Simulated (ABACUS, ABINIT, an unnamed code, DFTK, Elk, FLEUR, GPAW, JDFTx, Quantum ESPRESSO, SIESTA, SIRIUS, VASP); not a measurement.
CaO: 12 runs at one level of theory

```xyz
2
Lattice="0.0000 2.4036 2.4036 2.4036 0.0000 2.4036 2.4036 2.4036 0.0000" Properties=species:S:1:pos:R:3 pbc="T T T"
Ca    0.0000    0.0000    0.0000
O     2.4036    2.4036    2.4036
```

The cell is a database's computed one, not the measured one.

Alike in all runs: task single point; functional PBEsol; k mesh 10 × 10 × 10; occupations fermi-dirac, width 0.05 eV; no spin polarisation; no spin-orbit coupling. Pressure is positive in compression and, in plane waves, holds the error of the finite cutoff.

| program and potentials | plane-wave cutoff (eV) | notes | band gap (eV) | pressure (GPa) |
| --- | --- | --- | --- | --- |
| JDFTx, PseudoDojo-SR-PBEsol-0.4.1-standard with smoothed tails | 1143 | - | 3.56 | -3.02 |
| SIESTA, files PseudoDojo sr-pbesol-0.4.1-standard, DZP (energy shift 0.003 Ry; two zetas on semicore shells; d shell added on Ca) | - | atomic basis | 3.55 | -2.32 |
| Elk, all-electron APW+lo, large basis | - | - | 3.55 | - |
| DFTK, PseudoDojo SR PBEsol 0.4.1 standard (PBEsol) | 1143 | - | 3.56 | -3.02 |
| ABACUS, PseudoDojo NC SR 0.4.1 PBEsol standard, plane waves | 1143 | - | 3.56 | -3.01 |
| VASP, PBE PAW files Ca_sv, O, 520 eV | 520 | potentials made for PBE | 3.53 | -2.16 |
| ABINIT, PseudoDojo NC SR PBEsol v0.4.1 standard | 1143 | - | 3.56 | -3.02 |
| GPAW, PAW data sets generated for this functional | 800 | - | 3.59 | -2.07 |
| Quantum ESPRESSO, GBRV 1.5 PBEsol | 612 | - | 3.56 | -2.72 |
| unnamed code, all-electron LAPW, scalar-relativistic | - | - | 3.55 | -2.73 |
| FLEUR, all-electron, FLAPW | - | - | 3.55 | - |
| SIRIUS, all-electron FP-LAPW, apw+lo standard | - | - | 3.56 | - |

The band gap spans 3.53 (VASP, PBE PAW files Ca_sv, O, 520 eV) to 3.59 eV (GPAW, PAW data sets generated for this functional), with all-electron results at 3.55 to 3.56. The pressure spans -3.02 (ABINIT, PseudoDojo NC SR PBEsol v0.4.1 standard) to -2.07 GPa (GPAW, PAW data sets generated for this functional), with all-electron results at -2.73. The gap is indirect and read on the mesh alone. Rows in atomic bases carry the error of their basis and grid, which can be large.

Differences between rows come from potentials, basis sets and numerical settings, since the functional is the same but for its coding. Runs on potential files found faulty are left out.

Run:

- JDFTx: on 1 thread of an Arm Neoverse V1, started by `jdftx -c 1 -i CaO.in -o CaO.out`.
- SIESTA: on 1 thread of an Intel Xeon Platinum 8375C (Ice Lake), started by `siesta < CaO.fdf > CaO.out 2>&1`.
- Elk: on 4 threads of an Intel Xeon 6975P-C (Granite Rapids), started by `OMP_NUM_THREADS=4 elk`.
- DFTK: on 1 thread of an AMD EPYC 9R45 (Zen 5), started by `julia --threads=1 run.jl`.
- ABACUS: on 4 cores (one MPI rank each) of an Intel Xeon 6975P-C (Granite Rapids), started by `OMP_NUM_THREADS=1 mpirun -np 4 abacus > log`.
- VASP: on 1 core of an Intel Xeon 6975P-C (Granite Rapids), started by `mpirun -np 1 vasp_std > vasp.out`.
- ABINIT: on 4 cores (one MPI rank each) of an Arm Neoverse V1, started by `mpirun --bind-to none -np 4 abinit run.abi > log 2>&1`.
- GPAW: on 1 thread of an Intel Xeon 6975P-C (Granite Rapids), started by `gpaw-setup -f PBEsol Ca O; OMP_NUM_THREADS=1 python run.py`.
- Quantum ESPRESSO: on 2 cores (one MPI rank each) of an Arm Neoverse V1.
- unnamed code: 6.4 s of wall time on 1 thread of an Arm Neoverse V2, started by `dft run input.yaml --threads 1 --pin off --max-ram 3072MiB --backend cpu --events-out ev --progress --plain --runs-dir out`.
- FLEUR: on 1 thread of an Intel Xeon 6975P-C (Granite Rapids), started by `inpgen -f crystal.txt -profile fastHighL; fleur_MPI`.
- SIRIUS: on 1 thread of an AMD EPYC 7R43 (Zen 3), started by `OMP_NUM_THREADS=1 sirius.scf --input=sirius_start.json --output=start.json; OMP_NUM_THREADS=1 sirius.scf --input=sirius.json --output=output.json --task=1`.

Each time is that of a single run on a shared host, so it is rough. A time includes anything else that the run computed. The unnamed code was a development build. Quantum ESPRESSO was version 7.5.
